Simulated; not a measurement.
## Calculated ³³S NMR of the central transition for Cs2S5

Cell: a COD entry.

Space group P2_12_12_1 (No. 19); a = 6.7800, b = 7.1480, c = 18.4800 Å.

```
site  Wyckoff  site symmetry       x       y       z
 Cs1       4a              1  0.9273  0.2414  0.8360
 Cs5       4a              1  0.3863  0.4242  0.5177
  S9       4a              1  0.4170  0.9254  0.5290
 S13       4a              1  0.7414  0.3089  0.6498
 S17       4a              1  0.5621  0.0998  0.6909
 S21       4a              1  0.0293  0.2357  0.6539
 S25       4a              1  0.5728  0.8755  0.6195
```

One atom of each set is listed.

Level of theory: DFT, PBE, plane waves and PAW, scalar-relativistic, 420 eV cutoff, Γ-centred 5×4×2 k-points, Fermi–Dirac smearing 0.05 eV.

³³S has I = 3/2 and Q = -69.40 mb (Pyykkö 2018); at 35.2 T its Larmor frequency is ν₀ = 115.2 MHz. Only the quadrupole interaction is simulated: positions count from each site's isotropic chemical shift, and shift anisotropy, dipolar and J coupling are left out.

(1) What does the ³³S spectrum (static powder) show for each site?

Results:

(1) 

```
site                     first shell  C_Q (MHz)     η  P_Q (MHz)  δ_QIS (ppm)  breadth (kHz)
  S9                   1 S at 2.01 Å      -44.3  0.22       44.6        -3755           2643
 S13  2 S at 2.02–2.07 Å, angle 111°       39.8  0.68       42.7        -3444           2893
 S17  2 S at 2.07–2.08 Å, angle 108°       41.8  0.56       44.0        -3642           2977
 S21                   1 S at 2.02 Å      -45.5  0.22       45.8        -3958           2789
 S25  2 S at 2.01–2.08 Å, angle 112°       40.2  0.67       43.1        -3494           2930
```

δ_QIS = −(ν_Q²/30ν₀²)[I(I+1) − 3/4](1 + η²/3) × 10⁶ ppm with ν_Q = 3|C_Q|/[2I(2I−1)]; it falls as 1/B₀² in ppm, and the breadth as 1/B₀ in kHz.

The structure holds S–S bonds (2.01 Å). At S13, S17 and S25 V_zz stands upright on the plane of its two bonds (within 4°) in each case. At S9 and S21 V_zz points along its bond to S (within 5°) in each case.

With ν_Q/ν₀ up to 0.20, terms beyond second order are no longer negligible.

The largest force is 0.8 eV/Å, so the atoms aren't at the calculated equilibrium and relaxing them would move these values.

Time and hardware: the run behind this (28 atoms in its input) took 3.3 min of wall time on 2 threads of Arm Neoverse V1. The command was `dft run input.yaml --threads 2 --pin off --max-ram 5120MiB --backend cpu --events-out ev --progress --plain --runs-dir out`. The host was shared, so the time is rough. The program was a development build.
